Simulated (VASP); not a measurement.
The system is TiSi.

```xyz
2
Lattice="3.7989 0.0000 0.0000 0.0000 1.8067 2.1395 0.0000 -1.8067 2.1395" Properties=species:S:1:pos:R:3 pbc="T T T"
Ti    0.0000    0.0000    0.1919
Si    1.8995    0.0000    2.3819
```

The cell comes from a database or a generator and needn't be the stable form of this composition.

Base run:

* Program: VASP 6.6.1
* Functional: PBEsol
* Potentials or basis: VASP PAW PBE potentials, release 64 (Ti_sv, Si)
* Cutoff: 520 eV
* k mesh: 7 × 10 × 10
* Occupations: fermi-dirac, width 0.05 eV
* Spin: no spin polarisation
* Hubbard terms: Ti d U = 5 eV

Its results: band gap on the k mesh none (metal or under the smearing width); pressure 4.4 GPa; largest force 0.059 eV/Å.

After a change of settings the same cell gave: band gap on the k mesh none (metal or under the smearing width); pressure 11.0 GPa; largest force 0.078 eV/Å. Which change was it?
A. hubbard terms from Ti d U = 5 eV to none
B. hubbard terms from Ti d U = 5 eV to Ti d U = 4 eV
C. hubbard terms from Ti d U = 5 eV to Ti d U = 8 eV

C.

Caveats: the PAW data sets were made with another functional, which shifts forces and pressure a little; U without spin polarisation on a metal has little footing; the U is typed as a test and isn't derived for this compound.

Wall time of the runs with 2 atoms in the input: PBEsol single point, 68 s; PBEsol+U single point (6 runs), 84 s to 1.7 min each. They ran on one MPI rank of Intel Xeon Platinum 8488C (Sapphire Rapids). Launch command: `mpirun -np 1 vasp_std > vasp.out`. This isn't a like-for-like benchmark. The hosts were shared with other jobs, which can slow a run.
